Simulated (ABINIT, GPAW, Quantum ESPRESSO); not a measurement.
# The band gap of SrC2

It takes space group I4/mmm (No. 139, tetragonal). The conventional cell has a = 4.114 Å, b = 4.114 Å, c = 6.766 Å, α = 90.00°, β = 90.00°, γ = 90.00°. Sr (site symmetry 4/mmm) is surrounded by 10 C at 2.79 to 2.97 Å. C (site symmetry 4mm) is surrounded by 1 C at 1.19 Å.

| rung | level | program and potentials | cutoff (eV) | k mesh | core time | chip | band gap (eV) | notes |
| --- | --- | --- | --- | --- | --- | --- | --- | --- |
| LDA | LDA | Quantum ESPRESSO, GBRV 1.5 LDA | 612 | 9 × 9 × 9 | 87 s | Intel Xeon Platinum 8259CL Skylake/Cascade Lake | 1.78 | from the band path |
| LDA | LDA | GPAW, the program's PAW data sets (release 1.2.1) made for this functional | 800 | 7 × 7 × 7 | – | Arm Neoverse V2 | 1.78 | from the band path |
| GGA | PBEsol | GPAW, PAW data sets generated for this functional | 800 | 7 × 7 × 7 | – | Arm Neoverse V2 | 1.82 | from the band path |
| GGA | PBEsol | ABINIT, PseudoDojo NC SR PBEsol v0.4.1 standard | 1116 | 9 × 9 × 9 | – | Arm Neoverse V2 | 1.80 | from the band path |
| meta-GGA | r2SCAN | GPAW, GPAW PAW data sets (gpaw-data 1.2.1) | 800 | 7 × 7 × 7 | – | Arm Neoverse V1 | 2.27 | potentials made for PBE; from the band path |

Times are single runs on shared hosts, so they are rough; meshes, cutoffs and the tasks' sizes weigh on the time. Task: band structure. All rows: no spin polarisation. Gaps are the least found on the k mesh or the band path, and a mesh can miss the band edges. The cell comes from a database and isn't always the measured one. Meshes differ between rows, which moves values too. All levels ran on this one cell, unrelaxed unless noted. Meshes are those of the run's cell of 3 atoms unless a note names another. Runs on faulty files, with rough fits or with known faults for this quantity aren't shown. PBE isn't shown for this crystal. No row holds spin-orbit coupling.

By rung: LDA 1.78; GGA 1.80 to 1.82; meta-GGA 2.27 (eV).

The version of Quantum ESPRESSO was 7.5.
